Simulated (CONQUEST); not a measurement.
**Sn under changes of volume**

One of the cells (33.803 Å³/atom); the others are scaled copies at fixed shape and fractional positions:

```xyz
4
Lattice="4.5726 0.0000 0.0000 0.0000 4.5726 0.0000 0.0000 0.0000 6.4667" Properties=species:S:1:pos:R:3 pbc="T T T"
Sn    0.0000    2.2863    1.6167
Sn    2.2863    0.0000    4.8500
Sn    0.0000    0.0000    3.2333
Sn    2.2863    2.2863    0.0000
```

This isn't the form of Sn at room conditions, which is tetragonal (white tin).

| Property | Result |
| --- | --- |
| Program | CONQUEST 1.3 |
| Functional | PBE |
| Potentials or basis | PseudoDojo NC PBE, DZP, grid of 48 × 48 × 64 points |
| k mesh | 6 × 6 × 4 |
| Occupations | fermi-dirac, width 0.05 eV |
| Spin | no spin polarisation |

```csv
volume (Å³/atom),energy over the lowest point (meV/atom),pressure (GPa)
31.775,97.54,7.2
32.451,69.47,6.1
33.127,46.33,4.9
33.803,?,?
34.479,15.03,2.6
35.155,5.78,1.8
35.831,0.00,1.0
```

What does the run at 33.803 Å³/atom give?

Energy over the lowest point 28.10 meV/atom; pressure 3.7 GPa.

Worked out: A Birch-Murnaghan fit of order 3 (a polynomial in V^(-2/3)) to the other rows has its minimum at 36.65 Å³/atom, just outside them, with B0 = V·E''(V) = 39 GPa and B' = 3.9. It gives 28.51 meV/atom at 33.803 Å³/atom, against the run's 28.10, and -dE/dV = 3.7 GPa, against 3.7.

Energies are extrapolated to zero smearing.

Caveats: the basis of atomic orbitals isn't converged, which shifts pressures, moduli and gaps; the run breaks the cell's symmetry a little (some runs).

Time and hardware: 7 timed runs behind this (PBE equation of state) needed 47 to 59 s of wall time each (median 52 s), on one thread of Intel Xeon Platinum 8375C (Ice Lake). Launch command: `Conquest`. The hosts were shared, so the times are rough.
